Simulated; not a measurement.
# CrN (Fm-3m): one cell, many starting occupations, part 2 of 4

Aim: start the open shells of CrN (Fm-3m) from different occupation matrices at one fixed cell, and see in which states the SCF ends. Cell and atoms stay fixed.

DFT LDA+U (U_eff = 5 eV on Cr d, around-mean-field double counting), plane waves, PAW.

## 3. Natural orbitals of the symmetric run, filled by rank

The input, input.yaml:

```yaml
crystal:
  lattice:
    - [0.0, 2.07200177, 2.07200177]
    - [2.07200177, 0.0, 2.07200177]
    - [2.07200177, 2.07200177, 0.0]
  atoms:
    - { symbol: Cr, position: [0.0, 0.0, 0.0], spin: 3.0 }
    - { symbol: "N", position: [0.5, 0.5, 0.5] }
basis:
  ecutwfc: 420
  ecutrho_ratio: 4
kpoints:
  mp_grid: { grid: [8, 8, 8] }
hamiltonian:
  xc: lda
  hubbard:
    sites:
      - { site: 0, l: d, u_eff: 5.0, starting_ns: [{ spin: up, occupation_matrix: s0up }, { spin: down, occupation_matrix: s0down }] }
    double_counting: amf
    occupation_matrices:
      s0up:
        matrix:
          - [0.02, 0.0, 0.0, 0.0, 0.0]
          - [0.0, 0.97, 0.0, 0.0, 0.0]
          - [0.0, 0.0, 0.97, 0.0, 0.0]
          - [0.0, 0.0, 0.0, 0.02, 0.0]
          - [0.0, 0.0, 0.0, 0.0, 0.97]
      s0down:
        matrix:
          - [0.02, 0.0, 0.0, 0.0, 0.0]
          - [0.0, 0.02, 0.0, 0.0, 0.0]
          - [0.0, 0.0, 0.02, 0.0, 0.0]
          - [0.0, 0.0, 0.0, 0.02, 0.0]
          - [0.0, 0.0, 0.0, 0.0, 0.02]
    ns_hold: { iters: 10 }
scf:
  occupations: { method: gaussian, width: 0.05 }
  lower_state_search: "off"
  max_iter: 150
output:
  forces: true
  stress: true
  eigenvalues: true
  populations: true
  hubbard: { sites: [{ site: 0, l: d }] }
  write_density: true
  write_potential: true
  elf: true
  volumetric_format: npy
magnetization:
  spin_polarized: true
```

The typed matrices put 0.97 on the chosen orbitals and 0.02 on the others, and are held for 10 cycles.

On the command line:

```console
$ dft run input.yaml --threads 2 --pin off --max-ram 3072MiB --backend cpu --events-out ev --progress --plain --runs-dir out
```

What it wrote:

```text
Warning: RAYON_NUM_THREADS=2 ignored (pool sized by the plan → 2); use --threads N
Cr: projections on atomic orbitals take those of the free atom [Ne] 3s2 3p6 3d5 4s1, of charge +0.00 (hamiltonian.pseudopotentials.projection_atoms); the dataset's partial waves leave at most 7.0e-7 of an orbital's norm unspanned inside its sphere
N: projections on atomic orbitals take those of the free atom [He] 2s2 2p3, of charge +0.00 (hamiltonian.pseudopotentials.projection_atoms); the dataset's partial waves leave at most 9.3e-9 of an orbital's norm unspanned inside its sphere
Engine: dft, aarch64-unknown-linux-gnu
Pseudopotentials: kind: paw
Pseudopotential: Cr, paw, valence charge 14, recommended cutoff 420 eV (normal), Cr.paw
Pseudopotential: N, paw, valence charge 5, recommended cutoff 420 eV (normal), N.paw
Functional definition: SPW92
  exchange = slater_x
  correlation = pw_c
Crystal: 2 atoms, lattice volume = 17.791 Å³
Basis set: ecut = 420 eV, 331 PW (Γ)
Bands: 15, of which v1, the nominal top of the filled ones, is band 10 counted from 1 (9 counted from 0)
Symmetry: 48 space group operations
Space group: Fm-3m (ITA 225), of the structure as read, at distance tolerance 2.6e-5 Å
Magnetic group: BNS 225.116 (UNI 1618), of the structure as read, at distance tolerance 2.6e-5 Å
k-points: 29 of 512
Non-local potential: Cr, projectors of the file, l = 0: 3, l = 1: 2, l = 2: 3, l = 3: 1
Non-local potential: N, projectors of the file, l = 0: 2, l = 1: 2, l = 2: 1
PAW form: soft (Blöchl's): semilocal exchange-correlation on the pseudo side does not see the compensation charge
PAW frozen core: Cr, regenerated for the run's functional, and the local potential with it (the file was generated under x = pbe(κ = 0.804, μ = 0.2195149727645171), c = pbe(β = 0.06672455060314922))
PAW frozen core: N, regenerated for the run's functional, and the local potential with it (the file was generated under x = pbe(κ = 0.804, μ = 0.2195149727645171), c = pbe(β = 0.06672455060314922))
PAW one-centre angular grid: Cr, 590 points (default); XC on 64 Gauss nodes
PAW one-centre angular grid: N, 110 points (default); XC on 64 Gauss nodes
Initial density: superposition of atomic densities (chi_scale 0.1, normalization cell, long waves kept (reshape's long-wave potential 0.00 eV rms))
Starting moments: Σ|m| = 3 μB on 1 of 2 sites
Initial wavefunctions: pseudopotential atomic-orbital guess
Functional: x = slater, c = lda
SCF iter   1: F=—  HF=-3699.583507 eV  |F-HF|=—  |Δ(HF+E_count)|=         —  Δρ=1.58e-1 (↑1.58e-1 ↓5.71e-2)  dr2=6.89e0  dr2_m=7.77e-1  M=2.770 μB ∫|m|=2.775 μB  β_m=0.30  ethr=3.10e-3  ⟨swp⟩=3.5  Hψ=3673  notcnv=0
preconditioner: auto → none  [insulator: Δε(μ)=0.106 eV  Ē_g=12.795 eV  σ=0.050 eV  W_gap=0.52  n_scr=8 (ndim 8)  ℏωp=29.2 eV  f_vac=0.000  D(μ)=2.10/eV (n_scr^D=26)  ε∞_Penn≈6.2]
SCF iter   2: F=—  HF=-3698.515966 eV  |F-HF|=—  |Δ(HF+E_count)|=    1.07e0  Δρ=8.19e-2 (↑4.74e-2 ↓8.19e-2)  dr2=1.22e0  dr2_m=3.26e-1  M=2.720 μB ∫|m|=2.723 μB  β_m=0.30  ethr=3.10e-3  ⟨swp⟩=2.7  Hψ=2179  notcnv=0  defer=51
SCF iter   3: F=—  HF=-3698.409889 eV  |F-HF|=—  |Δ(HF+E_count)|=   1.06e-1  Δρ=4.75e-2 (↑4.75e-2 ↓2.68e-2)  dr2=1.27e-1  dr2_m=1.78e-1  M=2.787 μB ∫|m|=2.794 μB  β_m=0.30  ethr=3.10e-3  ⟨swp⟩=2.6  Hψ=1564  notcnv=0  defer=50
SCF iter   4: F=—  HF=-3698.485298 eV  |F-HF|=—  |Δ(HF+E_count)|=   7.54e-2  Δρ=4.21e-2 (↑1.21e-2 ↓4.21e-2)  dr2=2.90e-1  dr2_m=9.54e-2  M=2.760 μB ∫|m|=2.767 μB  β_m=0.30  ethr=6.69e-4  ⟨swp⟩=2.4  Hψ=1432  notcnv=0  defer=50
SCF iter   5: F=—  HF=-3698.466866 eV  |F-HF|=—  |Δ(HF+E_count)|=   1.84e-2  Δρ=1.80e-2 (↑1.80e-2 ↓1.79e-2)  dr2=4.00e-4  dr2_m=5.24e-2  M=2.778 μB ∫|m|=2.787 μB  β_m=0.30  ethr=6.69e-4  ⟨swp⟩=2.3  Hψ=1397  notcnv=0  defer=49
SCF iter   6: F=—  HF=-3698.483340 eV  |F-HF|=—  |Δ(HF+E_count)|=   1.65e-2  Δρ=1.48e-2 (↑1.25e-2 ↓1.48e-2)  dr2=1.90e-3  dr2_m=3.04e-2  M=2.781 μB ∫|m|=2.791 μB  β_m=0.30  ethr=2.10e-6  ⟨swp⟩=2.1  Hψ=1552  notcnv=0  defer=49
Mixer restart at iter 6: flushing history
spin-set hold released at iteration 6 (site moments contracting): the magnetisation degrees of freedom join the quasi-Newton model from the next iteration; the mixer history was flushed
SCF iter   7: F=—  HF=-3698.492178 eV  |F-HF|=—  |Δ(HF+E_count)|=   8.84e-3  Δρ=1.15e-2 (↑1.15e-2 ↓9.29e-3)  dr2=1.05e-3  dr2_m=1.75e-2  M=2.800 μB ∫|m|=2.810 μB  β_m=0.63  ethr=2.10e-6  ⟨swp⟩=2.1  Hψ=1422  notcnv=0  defer=49
SCF iter   8: F=—  HF=-3698.527443 eV  |F-HF|=—  |Δ(HF+E_count)|=   3.53e-2  Δρ=1.82e-2 (↑1.00e-2 ↓1.82e-2)  dr2=1.44e-1  dr2_m=3.19e-3  M=2.770 μB ∫|m|=2.782 μB  β_m=0.33  ethr=2.10e-6  ⟨swp⟩=3.1  Hψ=1916  notcnv=0  defer=49  recentre
SCF iter   9: F=—  HF=-3698.503307 eV  |F-HF|=—  |Δ(HF+E_count)|=   2.41e-2  Δρ=3.20e-3 (↑3.20e-3 ↓3.15e-3)  dr2=7.23e-7  dr2_m=1.65e-3  M=2.820 μB ∫|m|=2.832 μB  β_m=0.72  ethr=2.10e-6  ⟨swp⟩=2.6  Hψ=2003  notcnv=0  defer=49
[... 3 lines left out ...]
SCF iter  12: F=—  HF=-3698.504913 eV  |F-HF|=—  |Δ(HF+E_count)|=         —  Δρ=1.87e-4 (↑1.87e-4 ↓1.05e-4)  dr2=8.81e-6  dr2_m=4.95e-7  M=2.834 μB ∫|m|=2.847 μB  β_m=0.86  ethr=3.80e-9  ⟨swp⟩=1.0  Hψ=821  notcnv=0  defer=49
SCF iter  13: F=—  HF=-3698.729880 eV  |F-HF|=—  |Δ(HF+E_count)|=   2.25e-1  Δρ=8.29e-3 (↑8.29e-3 ↓3.34e-3)  dr2=1.92e-2  dr2_m=1.53e-3  M=2.842 μB ∫|m|=2.854 μB  β_m=0.46  ethr=3.80e-9  ⟨swp⟩=3.6  Hψ=1825  notcnv=0  defer=49
SCF iter  14: F=—  HF=-3698.750224 eV  |F-HF|=—  |Δ(HF+E_count)|=   2.03e-2  Δρ=1.07e-2 (↑5.95e-3 ↓1.07e-2)  dr2=4.82e-2  dr2_m=1.14e-3  M=2.848 μB ∫|m|=2.860 μB  β_m=0.59  ethr=3.80e-9  ⟨swp⟩=4.2  Hψ=2911  notcnv=0  defer=49
SCF iter  15: F=—  HF=-3698.746852 eV  |F-HF|=—  |Δ(HF+E_count)|=   3.37e-3  Δρ=4.24e-3 (↑4.24e-3 ↓1.38e-3)  dr2=3.92e-3  dr2_m=5.91e-4  M=2.847 μB ∫|m|=2.859 μB  β_m=0.74  ethr=3.80e-9  ⟨swp⟩=4.2  Hψ=2525  notcnv=0  defer=49
SCF iter  16: F=—  HF=-3698.747568 eV  |F-HF|=—  |Δ(HF+E_count)|=   7.15e-4  Δρ=7.17e-4 (↑7.17e-4 ↓6.02e-4)  dr2=7.56e-5  dr2_m=4.48e-5  M=2.848 μB ∫|m|=2.860 μB  β_m=0.69  ethr=3.80e-9  ⟨swp⟩=3.5  Hψ=1951  notcnv=0  defer=49
SCF iter  17: F=—  HF=-3698.747586 eV  |F-HF|=—  |Δ(HF+E_count)|=   1.79e-5  Δρ=2.27e-4 (↑1.84e-4 ↓2.27e-4)  dr2=3.77e-6  dr2_m=6.01e-6  M=2.848 μB ∫|m|=2.860 μB  β_m=0.82  ethr=3.80e-9  ⟨swp⟩=3.0  Hψ=1638  notcnv=0  defer=49
SCF iter  18: F=—  HF=-3698.747589 eV  |F-HF|=—  |Δ(HF+E_count)|=   2.87e-6  Δρ=6.11e-5 (↑6.11e-5 ↓5.09e-5)  dr2=1.95e-8  dr2_m=5.09e-7  M=2.848 μB ∫|m|=2.860 μB  β_m=0.85  ethr=5.26e-10  ⟨swp⟩=7.4  Hψ=5180  notcnv=0
iter 19 did not close the SCF: its close was put off for a magnetic moment that had not settled (scf_convergence_deferred on its scf_iter line)
SCF iter  19: F=-3698.747589 eV  HF=-3698.747589 eV  |F-HF|=1.28e-8  |Δ(HF+E_count)|=   3.19e-7  Δρ=1.55e-5 (↑1.55e-5 ↓1.11e-5)  dr2=4.38e-9  dr2_m=2.82e-8  M=2.848 μB ∫|m|=2.860 μB  β_m=0.93  ethr=1.03e-10  ⟨swp⟩=7.5  Hψ=4334  notcnv=0
SCF iter  20: F=-3698.747589 eV  HF=-3698.747589 eV  |F-HF|=7.37e-11  |Δ(HF+E_count)|=   2.60e-8  Δρ=1.42e-6 (↑1.42e-6 ↓7.95e-7)  dr2=1.35e-10  dr2_m=1.83e-10  M=2.848 μB ∫|m|=2.860 μB  ethr=2.31e-11  ⟨swp⟩=4.0  Hψ=3631  notcnv=0
SCF 1 converged in 20 iterations: F = -3698.747589 eV  dr2 = 1.35e-10
SCF converged after 20 iterations
Magnetization: 2.8476 μB (10.9238 up, 8.0762 down)
Absolute magnetization: 2.8554 μB (∫|ρ↑−ρ↓|, with the PAW one-centre terms)
Spin contamination: 0.0260 ħ² per cell (⟨S²⟩ above its minimum at these occupations)
Per-site moments (μB) at R_I (Å): [(2.094808586015767, 0.854700730125), (0.32204885093950114, 0.854700730125)]
Free energy (F): -3698.747589 eV
Harris-Foulkes:  -3698.747589 eV  (|F-HF|=7.37e-11)
Internal energy: -3698.747220 eV  (E = F + TS)
E sigma→0 (E₀):  -3698.747404 eV
Entropy (-TS):   -0.000369 eV (-0.185 meV/atom)
Fermi energy:    16.156587 eV
--- Per-component energies (eV) ---
  E_band       = -148.483616
  E_kinetic    = 472.899884
  E_local      = -1402.896875  (includes V_loc(G=0)·N_el)
  E_nonlocal   = 132.341970
  E_hartree    = 582.768824
  E_xc         = -197.546597
  E_vxc        = -253.140621  (∫ρ·V_xc dr)
  E_hubbard    = -1.589491  (on-site DFT+U / exact-exchange correction)
  E_vhub       = -3.179005  (the Hubbard potential's part of the band-sum identity)
  E_paw        = -1259.671088  (= ΣΔE_a)
  E_vpaw       = -260.046676  (= ΣTr[D̂ρ^β])
  E_aug_tail   = 0.000370  (compensation charges beyond the density's cutoff)
  E_ewald      = -2025.499386
  E_core_change = 0.445169  (= ΣΔE_core)
  E_smearing   = -0.000369  (= −TS)
  E_closure    = -0.000000  (closes the sum)
  Σ components = -3698.747589   (vs F -3698.747589, Δ=0.00e0)
DFT+U double counting: amf (around mean field; hamiltonian.hubbard.double_counting)
--- Specified on-site occupations, and those of the state reported ---
  electrons in the specified blocks: 3.0500 specified, 4.6662 found
  site 0 (l=d) ↓: largest change of an orbital's occupation 0.3235; electrons 0.1000 specified, 1.1488 found; spectral distance 0.5129
  site 0 (l=d) ↑: largest change of an orbital's occupation 0.2618; electrons 2.9500 specified, 3.5174 found; spectral distance 0.3711
--- Forces (eV/Å), atoms counted from 1 ---
  atom   1  Cr    -0.00000000    -0.00000000     0.00000000
  atom   2  N      0.00000000    -0.00000000    -0.00000000
  max |Σ_I F_I| component: 4.93e-30 eV/Å
--- Stress (GPa, compression-positive) ---
       -4.981072      -0.000000      -0.000000
        0.000000      -4.981072       0.000000
       -0.000000      -0.000000      -4.981072
  P = ⅓ Tr σ = -4.9811 GPa (-49.811 kbar)
--- Band table (eV; the first three rows and the last of 58) ---
  k-point 0 ↑: bands = ["-55.7924", "-27.3550", "-27.3550", "-27.3550", "-0.5269", "12.9802", "12.9802", "12.9802", "15.2134", "15.2134", "15.2134", "17.6300", "17.6300", "22.6414", "31.5626"]
  k-point 1 ↑: bands = ["-55.7875", "-27.3952", "-27.3593", "-27.3593", "-0.2272", "12.2035", "12.9226", "12.9226", "14.6846", "14.6846", "15.1345", "18.5882", "18.5882", "23.4046", "30.8076"]
  k-point 2 ↑: bands = ["-55.7793", "-27.4908", "-27.3696", "-27.3696", "0.5829", "10.3638", "12.4358", "12.4358", "14.5482", "14.5482", "15.3401", "20.1661", "20.1661", "24.4281", "29.5288"]
  k-point 28 ↓: bands = ["-53.3106", "-25.1691", "-25.1691", "-25.0966", "2.4772", "11.7059", "11.7059", "11.8218", "18.4644", "18.4644", "18.9203", "19.5452", "19.5947", "29.7418", "29.7418"]
Occupation matrices written to <dir>
--- Löwdin populations: 2 sites ---
  site symbol       q [e]    m [muB]
     0     Cr     13.0722     2.4042
     1      N      5.8501     0.4298
  spilling = 0.004092 (of n_electrons = 19.000000)
--- Occupation matrices: 1 shell (run DFT+U table (all-electron-ortho-atomic); ε = 1.08e-3) ---
  Cr0 d_3D: site group Oh (m-3m)
  Cr0 d_3D up     Tr n = 3.5174  λ = 0.282 0.282 0.985 0.985 0.985  [2× z2 0.50 (Eg 1.00) Eg(1.00) | 3× xz 0.33 (T2g 1.00) T2g(1.00)]
  Cr0 d_3D dn     Tr n = 1.1488  λ = 0.154 0.154 0.154 0.343 0.343  [3× xz 0.33 (T2g 1.00) T2g(1.00) | 2× z2 0.50 (Eg 1.00) Eg(1.00)]
  specified occupation → Cr0 d_3D up: matrix, ‖Δ‖_F = 0.3711, Tr Δ = -0.5674, displaced = 0.2837, d_λ = 0.3711; orbital distance = 0.0000
  specified occupation → Cr0 d_3D dn: matrix, ‖Δ‖_F = 0.5129, Tr Δ = -1.0488, displaced = 0.5244, d_λ = 0.5129; orbital distance = 0.0000
  Tr n, λ and their labels are of the run-group-symmetrised matrices; stabiliser: 48 of 96 elements of G0×{1,Θ} (closed), max defect 1.9e-15 at τ = 2.3e-4
```

It took 1.6 s on 2 threads of Arm Neoverse V2, shared host; peak memory 0.27 GiB.

End state: no gap, pressure -5.0 GPa, moments in spheres Cr 2.09; N 0.32 μB, largest force component 0.00 eV/Å, 48 symmetry operations imposed.

The shells' filling, with natural orbitals sorted by occupation:

```tsv
shell	channel	electrons	over 0.8	0.2 to 0.8	under 0.2
Cr 3d (atom 1)	up	3.52	3	2	0
Cr 3d (atom 1)	down	1.15	0	2	3
```

The maps below are laid out on this run's own conventional cell (a, b, c = 4.144, 4.144, 4.144 Å).

Density in a lattice plane of the grid's cell (edges 4.14 and 4.14 Å, at 0.000 of the third edge), which holds Cr and N.

Ten even steps from ' ' (0.22 e/Å³) to '@' (22.73 e/Å³):
```
##**==::            ..........            ::==**
==--::..              ......              ..::--
....                                          ..
                                                
                                                
                                                
                      ......                    
....              ..::--==--::..              ..
......            ::==**##**==::            ....
......            ::++%%@@%%++::            ....
......            ::==**##**==::            ....
....              ..::--==--::..              ..
                      ......                    
                                                
                                                
                                                
....                                          ..
==--::..              ......              ..::--
##**==::            ..........            ::==**
@@%%++::            ..........            ::++%%
```
Columns run along the first of these edges and rows up along the second, over one cell in 24 and 20 even steps from the bottom left corner. Atoms in the plane (fractional): Cr at (0.00, 0.00), Cr at (0.50, 0.50), N at (0.00, 0.50), N at (0.50, 0.00).

ELF in the same plane.

Values, 12 rows by 12 columns:
```
0.86 0.77 0.30 0.26 0.76 0.73 0.52 0.73 0.76 0.26 0.30 0.77
0.32 0.30 0.15 0.19 0.55 0.76 0.80 0.76 0.55 0.19 0.15 0.30
0.28 0.26 0.19 0.14 0.19 0.26 0.28 0.26 0.19 0.14 0.19 0.26
0.80 0.76 0.55 0.19 0.15 0.30 0.32 0.30 0.15 0.19 0.55 0.76
0.52 0.73 0.76 0.26 0.30 0.77 0.86 0.77 0.30 0.26 0.76 0.73
0.08 0.52 0.80 0.28 0.32 0.86 0.94 0.86 0.32 0.28 0.80 0.52
0.52 0.73 0.76 0.26 0.30 0.77 0.86 0.77 0.30 0.26 0.76 0.73
0.80 0.76 0.55 0.19 0.15 0.30 0.32 0.30 0.15 0.19 0.55 0.76
0.28 0.26 0.19 0.14 0.19 0.26 0.28 0.26 0.19 0.14 0.19 0.26
0.32 0.30 0.15 0.19 0.55 0.76 0.80 0.76 0.55 0.19 0.15 0.30
0.86 0.77 0.30 0.26 0.76 0.73 0.52 0.73 0.76 0.26 0.30 0.77
0.94 0.86 0.32 0.28 0.80 0.52 0.08 0.52 0.80 0.28 0.32 0.86
```
Columns run along the first of these edges and rows up along the second, over one cell in 12 and 12 even steps from the bottom left corner. Atoms in the plane (fractional): Cr at (0.00, 0.00), Cr at (0.50, 0.50), N at (0.00, 0.50), N at (0.50, 0.00).

Both are smooth fields of the valence electrons: close to the nuclei they are not physical.

Spin density (up less down) in a lattice plane of the grid's cell (edges 4.14 and 4.14 Å, at 0.000 of the third edge), which holds Cr and N.

Values in e/Å³, 12 rows by 12 columns:
```
1.84 1.27 0.25 0.04 0.06 0.19 0.28 0.18 0.06 0.04 0.24 1.27
0.04 0.25 0.14 0.04 0.02 0.06 0.09 0.06 0.02 0.04 0.14 0.24
0.00 0.04 0.04 0.02 0.04 0.04 0.00 0.04 0.04 0.02 0.04 0.04
0.09 0.06 0.02 0.04 0.14 0.25 0.04 0.24 0.14 0.04 0.02 0.06
0.28 0.19 0.06 0.04 0.25 1.27 1.84 1.27 0.24 0.04 0.06 0.18
0.31 0.28 0.09 0.00 0.04 1.84 4.02 1.84 0.04 0.00 0.09 0.28
0.28 0.18 0.06 0.04 0.24 1.27 1.84 1.27 0.25 0.04 0.06 0.19
0.09 0.06 0.02 0.04 0.14 0.24 0.04 0.25 0.14 0.04 0.02 0.06
0.00 0.04 0.04 0.02 0.04 0.04 0.00 0.04 0.04 0.02 0.04 0.04
0.04 0.24 0.14 0.04 0.02 0.06 0.09 0.06 0.02 0.04 0.14 0.25
1.84 1.27 0.24 0.04 0.06 0.18 0.28 0.19 0.06 0.04 0.25 1.27
4.02 1.84 0.04 0.00 0.09 0.28 0.31 0.28 0.09 0.00 0.04 1.84
```
Columns run along the first of these edges and rows up along the second, over one cell in 12 and 12 even steps from the bottom left corner. Atoms in the plane (fractional): Cr at (0.00, 0.00), Cr at (0.50, 0.50), N at (0.00, 0.50), N at (0.50, 0.00).

Outside the cores ELF peaks at 0.82 in the shell around N, 0.6 Å from N.

[end of part 2 of 4]
